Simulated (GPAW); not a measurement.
TiS, 2 atoms in the cell. It takes space group P-6m2 (No. 187, hexagonal). The conventional cell has a = 3.267 Å, b = 3.267 Å, c = 3.217 Å, α = 90.00°, β = 90.00°, γ = 120.00°. Ti (site symmetry -6m2) has 6 S at 2.48 Å as nearest neighbours. S (site symmetry -6m2) is surrounded by 6 Ti at 2.48 Å. The cell comes from a database or a generator and needn't be the stable form of this composition.

```yaml
Program: GPAW 26.7.0
Task: single point
Functional: PBE0
Potentials_or_basis: GPAW PAW data sets (gpaw-data 1.2.1)
Cutoff: 450 eV
Basis: pw
k_mesh: 3 × 3 × 3
Occupations: fermi-dirac, width 0.05 eV
Spin: no spin polarisation
Maxiter: 60
Ranks: 4
exact-exchange_share: 0.25
```

Potentials or basis: GPAW PAW data sets (gpaw-data 1.2.1), pw.

Command:

```console
$ OMP_NUM_THREADS=1 mpirun -n 4 gpaw python run.py
```

Hardware: 4 MPI ranks on Arm Neoverse V2, with other jobs on the host.

Problem. How long does it take, and how much memory?

Solution. Run time: 70 s on 4 MPI ranks on Arm Neoverse V2, with other jobs on the host, peak memory 0.16 GiB a rank. Counts: scf iterations 21, plane waves 659, bands 15, k points 6.
